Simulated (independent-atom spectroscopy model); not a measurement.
**Photoelectron survey of K₄BeP₂**

Material: K₄BeP₂, density 1.667 g/cm³ (from a cell in the Crystallography Open Database). Simulated without chemical shifts from Dirac-Slater cross sections, dipole angular factors and TPP-2M paths; analyser transmission is flat. The TPP-2M gap parameter is set to 0, which shortens the paths if the solid is an insulator. The tabulated P 2p energy lies about 5 eV above that of elemental phosphorus, near the values of phosphates. At this photon energy non-dipole terms are ignored and TPP-2M is extrapolated. Listed are full shells bound by more than 14 eV, with kinetic energy above 150 eV and area above 1 % of the strongest (a doublet is listed only if both partners pass the cuts on binding and kinetic energy, and then whole if its stronger partner passes 1 %); Auger lines and the 2s levels of N, O and F are left out, and shallow levels are bands in real solids.

Conditions: photon energy 5414.7 eV, 90° between source and analyser.

| binding energy (eV) | assignment | relative intensity |
| --- | --- | --- |
| 34.8 | K 3s | 2.0 |
| 189.3 | P 2s | 3.3 |
| 294.6 | K 2p3/2 | 4.0 |
| 297.3 | K 2p1/2 | 2.1 |
| 378.6 | K 2s | 15.4 |
| 2145.5 | P 1s | 35.8 |
| 3608.4 | K 1s | 100.0 |

No peak is listed for Be: its lines are not excited, lie outside the range or fall under the cut.
